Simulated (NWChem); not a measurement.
# C5H6 (cyclopentadiene) at PBE/def2-SVP

What is the electronic atomisation energy of C5H6 (cyclopentadiene) at PBE/def2-SVP? 

The results are computed with NWChem 7.3.0.

5 further runs of the same task are left out: 1 that didn't finish, 4 set aside as unsound or not needed.

**Experimental background.**

NIST CCCBDB quotes, for the gas: dipole moment 0.42 D.

The runs below are set against these values where they give the same quantity.

**1. Starting point**

C5H6: 11 atoms, total charge 0, spin state singlet. SMILES: `C1=CCC=C1`. The shape is that of a PBE0-D4/def2-TZVP optimisation.

Bond lengths: C1–C2 1.342 Å, C2–C3 1.493 Å, C3–C4 1.493 Å, C1–C5 1.460 Å, C4–C5 1.342 Å, C1–H6 1.082 Å, C2–H7 1.081 Å, C3–H8 1.098 Å, C3–H9 1.098 Å, C4–H10 1.081 Å, C5–H11 1.082 Å. Some angles: C1–C2–C3 109.1°, C2–C1–C5 109.2°, C2–C3–C4 103.4°, C3–C4–C5 109.1°, C1–C5–C4 109.2°, C1–C2–H7 126.8°, C3–C2–H7 124.1°, C2–C1–H6 126.1°, C5–C1–H6 124.7°, C2–C3–H8 112.0°.

**2. The energy at PBE/def2-SVP**

File calc.nw:

```
start calc
title "C5H6 energy"
memory stack 880 mb heap 220 mb global 1100 mb

geometry noautosym nocenter noautoz
C     -1.190900     0.435600    -0.253200
C     -0.728000     0.015400     0.934400
C      0.696000    -0.404800     0.781800
C      0.975900    -0.162000    -0.664000
C     -0.129400     0.325400    -1.248800
H     -2.189500     0.800700    -0.455900
H     -1.275300    -0.023600     1.866100
H      0.845500    -1.456900     1.058000
H      1.366100     0.173100     1.432000
H      1.927600    -0.357200    -1.138600
H     -0.232600     0.597500    -2.291400
end

basis "ao basis" spherical bse
C library def2-SVP
H library def2-SVP
end

dft
xc xpbe96 cpbe96
grid lebedev 99 14
convergence energy 1e-08
maxiter 100
mulliken
noprint "final vectors analysis"
end

task dft energy
```

Command:

```console
$ nwchem calc.nw > calc.out
```

Log:

```text
[...]
          Wavefunction type:  closed shell.
          No. of atoms     :    11
          No. of electrons :    36
[...]
          Charge           :     0
          Spin multiplicity:     1
[...]
          AO basis - number of functions:   100
[...]
              XC Information
              --------------
          PerdewBurkeErnzerhof Exchange Functional  1.000
            Perdew 1991 LDA Correlation Functional  1.000 local
           PerdewBurkeErnz. Correlation Functional  1.000 non-local
[...]
 d= 0,ls=0.0,diis     1   -193.6583442572 -3.51D+02  9.38D-03  3.75D-01     4.9
[...]
 d= 0,ls=0.0,diis     8   -193.6991157098  2.59D-09  2.00D-06  2.85D-08    35.3
         Total DFT energy =     -193.699115709763
      One electron energy =     -571.327523375322
           Coulomb energy =      249.277075906533
    Exchange-Corr. energy =      -29.062591966883
 Nuclear repulsion energy =      157.413923725908
[...]
      Total Density - Mulliken Population Analysis
     ---------------------------------------------
    Atom       Charge   Shell Charges
 -----------   ------   -------------------------------------------------------
    1 C    6     5.99   1.99  0.92  0.28  2.10  0.67  0.03
    2 C    6     6.09   1.99  0.91  0.32  2.09  0.74  0.03
    3 C    6     5.92   1.98  0.93 -0.02  2.15  0.84  0.03
    4 C    6     6.09   1.99  0.91  0.32  2.09  0.74  0.03
    5 C    6     5.99   1.99  0.92  0.28  2.10  0.67  0.03
    6 H    1     1.01   0.76  0.23  0.02
    7 H    1     1.01   0.75  0.23  0.02
    8 H    1     0.95   0.73  0.19  0.02
    9 H    1     0.95   0.73  0.19  0.02
   10 H    1     1.01   0.75  0.23  0.02
[...]
```

It took 36 s on 1 thread of Intel Xeon Platinum 8259CL at 2.50GHz (Skylake/Cascade Lake), shared host; peak memory 0.12 GiB.

**3. The C atom at the same level**

File m1.nw:

```
start m1
title "C energy"
memory total 2200 mb

geometry units angstrom noautosym nocenter noautoz
 C     0.000000    0.000000    0.000000
end

basis spherical bse
 C library def2-SVP
end

dft
 xc xpbe96 cpbe96
 mult 3
 grid lebedev 99 14
 convergence energy 1e-08
 maxiter 100
 mulliken
 noprint "final vectors analysis"
end

task dft energy
```

Run the same way, it converges to -37.75124 Eh (log not shown).

**4. The H atom, same level**

File struct.nw:

```
start struct
memory total 2200 mb

geometry units angstroms noautosym nocenter noautoz
   H        0.000000       0.000000       0.000000
end

basis spherical bse
   * library def2-SVP
end

dft
   xc xpbe96 cpbe96
   mult 2
   grid lebedev 99 14
   convergence energy 1e-08
   iterations 100
   mulliken
   noprint "final vectors analysis"
end

task dft
```

Run the same way, it converges to -0.49863 Eh (log not shown).

**5. What came out**

At PBE/def2-SVP:

| quantity | value |
| --- | --- |
| molecule: total energy | -193.69912 Eh |
| molecule: dipole moment | 0.58 D |
| C atom: total energy | -37.75124 Eh |
| C atom: ⟨S²⟩ | 2.002 |
| H atom: total energy | -0.49863 Eh |
| H atom: ⟨S²⟩ | 0.750 |
| electronic atomisation energy | 53.094 eV |

What this shows: Taking the molecule apart into free atoms costs 53.09 eV (1224 kcal/mol), before zero-point energy and without spin-orbit coupling. Mulliken charges (molecule) run from -0.09 on C2 to +0.08 on C3; they depend strongly on the basis. At PBE/def2-SVP: The measured dipole moment is 0.42 D (NIST CCCBDB); the computed value is 0.16 D (38 %) too high.
